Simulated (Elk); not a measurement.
# Doping HfS₂ through the nuclear charge of Hf

The nuclei carry fractional charges, and the cell as many electrons: an alchemical model of alloying.

The cell is held:

```
cell (Å)
  3.6397 0.0000 0.0000
  -1.8198 3.1520 0.0000
  0.0000 0.0000 6.0556
atom  nuclear charge  fractional position
  1  72.00  0.0000 0.0000 0.0000
  2  16.00  0.6667 0.3333 0.7640
  3  16.00  0.3333 0.6667 0.2360
```

The cell is Materials Project entry mp-985829, used as a structure alone.

All numbers are PBE results (scalar-relativistic) from Elk 11.2.3 (with local patches), with a Γ-centred 10×10×5 k mesh, Fermi–Dirac smearing of 0.054 eV, R·Kmax = 7.5, lmax = 8, sphere radii Hf 2.55, S 2.00 bohr, no spin polarisation. Methods: all-electron APW+lo with Dirac cores.

Spin–orbit coupling is left out of the bands (the Dirac cores keep it), which matters for the heavy atoms. Elk's basis wasn't converged run by run; on seven test crystals its gaps without spin–orbit coupling lay within 0.04 eV of a second all-electron code.

Atom 1 changes charge, and the electrons follow. A fractional atom takes the basis of the next heavier element. The S 2p3/2 level counts as depth below the Fermi level (valence top where gapped). N(EF) comes from the interpolated density of states, gaps from the mesh and a band path.

| charges | gap (eV) | N(EF), interpolated DOS (states/eV/atom) | sphere electrons − Z, atom 1 | interstitial electrons | S 2p3/2 (eV) |
| --- | --- | --- | --- | --- | --- |
| 72.00 (Hf) | 1.17 | 0 | ? | 6.353 | 148.72 |
| 72.30 (Hf–Ta) | 0.00 | 0.39 | -2.286 | 6.406 | 150.14 |
| 72.40 (Hf–Ta) | 0.00 | 0.51 | -2.290 | 6.420 | 150.17 |
| host + 0.40 e on a uniform background | 0.00 | 0.42 | -2.156 | ? | 150.34 |

(1) Give the missing entry: row "72.00 (Hf)", column "sphere electrons − Z, atom 1".

(2) What belongs in the row "host + 0.40 e on a uniform background", column "interstitial electrons"?

Results:

(1) -2.266.

(2) 6.569.

Cost: 4 timed runs behind this (inputs of 3 atoms) needed 1.7 to 1.8 min of wall time each, on one thread of Arm Neoverse N1. Launch command: `OMP_NUM_THREADS=1 elk`. The machines were shared, so the times are rough.
